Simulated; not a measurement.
ZnCo3C:

```
CELL_PARAMETERS angstrom
3.72695 0.00000 0.00000
0.00000 3.72695 0.00000
0.00000 0.00000 3.72695
ATOMIC_POSITIONS crystal
Zn 0.00000 0.00000 0.00000
Co 0.50000 0.00000 0.50000
Co 0.50000 0.50000 0.00000
Co 0.00000 0.50000 0.50000
C 0.50000 0.50000 0.50000
```

The cell comes from a database or a generator and needn't be the stable form of this composition.

Base run:

```yaml
Program: an electronic-structure code
Functional: PBE
Potentials_or_basis: built-in PAW
Cutoff: "420 eV (not typed: the program's choice for these potentials)"
k_mesh: 6 × 6 × 6
Occupations: fermi-dirac, width 0.05 eV
Spin: collinear spin, ferromagnetic start
Starting_moments: "[0.0, 1.5, 1.5, 1.5, 0.0] μB"
Fixed_moment: 4.5 μB
```

Its results: pressure 10.8 GPa; site moments Zn -0.02; Co +1.38; C +0.05 μB.

**Question.** The run is repeated on the same cell with these changes: fixed moment from 4.5 μB to 3 μB; moments at the start from [0.0, 1.5, 1.5, 1.5, 0.0] to [0.0, 1.0, 1.0, 1.0, 0.0]. What comes out?

**Answer.** Pressure 5.4 GPa; site moments Zn -0.03; Co +0.97; C -0.03 μB.

Caveats: the total moment is fixed, so each spin has its own Fermi level; the thresholds are loose for stress.

Of two timed runs behind this (PBE single point; inputs of 5 atoms), the shorter needed 3.4 s of wall time and the longer 3.7 s, on 2 threads of Intel Xeon Platinum 8259CL (Skylake/Cascade Lake). The hosts were shared, and the program was a development build.
